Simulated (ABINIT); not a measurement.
The system is AlAs.

```
As Al
1.0
     0.00000    2.83040    2.83040
     2.83040    0.00000    2.83040
     2.83040    2.83040    0.00000
As Al
1 1
Direct
  0.75000 0.75000 0.75000
  0.00000 0.00000 0.00000
```

Base run:

- Program: ABINIT 10.8.3 (patched build)
- Functional: SCAN
- Potentials or basis: JTH PAW PBE v2.0
- Cutoff: 490 eV
- k mesh: 8 × 8 × 8
- Occupations: fermi-dirac, width 0.05 eV
- Spin: no spin polarisation

Its results: band gap on the k mesh 1.75 eV, indirect (least direct gap 2.58 eV); pressure 0.4 GPa.

Question: After a change of settings the same cell gave: band gap on the k mesh 1.71 eV, indirect (least direct gap 2.07 eV); pressure 4.8 GPa. Which change was it?
A. functional from SCAN to revPBE
B. functional from SCAN to BLYP
C. functional from SCAN to PW91
D. functional from SCAN to RPBE

Answer: B.

Caveats: the PAW data sets were made with another functional, which shifts forces and pressure a little.

Runs at the PBE level aren't shown here.

Run times: 10 timed runs behind this (inputs of 2 atoms) needed 46 s to 2.8 min of wall time each (median 50 s), on one thread of Arm Neoverse V1. Of these: revPBE band structure, 48 s; SCAN band structure, 2.7 min. This isn't a like-for-like benchmark. The hosts were shared, so the times are rough.
